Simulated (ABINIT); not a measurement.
**AgPt: equation of state with PBE**

AgPt:

```
CELL_PARAMETERS angstrom
1.39767 0.80695 4.74650
-1.39767 0.80695 4.74650
0.00000 -1.61389 4.74650
ATOMIC_POSITIONS crystal
Pt 0.50000 0.50000 0.50000
Ag 0.00000 0.00000 0.00000
```

The cell comes from a database or a generator and needn't be the stable form of this composition.

| Quantity | Value |
| --- | --- |
| Program | ABINIT 10.8.3 (patched build) |
| Task | equation of state |
| Functional | PBE |
| Potentials or basis | JTH PAW PBE v2.0 |
| Cutoff | 463 eV |
| k mesh | 11 × 11 × 11 |
| Occupations | fermi-dirac, width 0.05 eV |
| Spin | no spin polarisation |

| Property | Result |
| --- | --- |
| Equilibrium volume | 16.47 Å³/atom |
| Bulk modulus at fixed shape and positions | 164 GPa |
| Pressure derivative of the bulk modulus | 5.7 |

Energy against volume, from the lowest point:
| volume (Å³/atom) | energy (meV/atom) |
| --- | --- |
| 15.096 | 70.61 |
| 15.418 | 39.40 |
| 15.739 | 18.00 |
| 16.060 | 5.21 |
| 16.381 | 0.00 |
| 16.702 | 1.43 |
| 17.024 | 8.70 |

Wall time 15 min on 1 thread of Arm Neoverse V1, with other jobs on the host, peak memory 0.25 GiB.

Caveat: pressures at fixed basis lie under the slope of the energies; the cell was scaled at fixed shape and fractional positions, which overstates the stiffness of a crystal with free parameters, most of all of layers and chains. The run has no spin-orbit coupling, so splittings on Pt are missing.
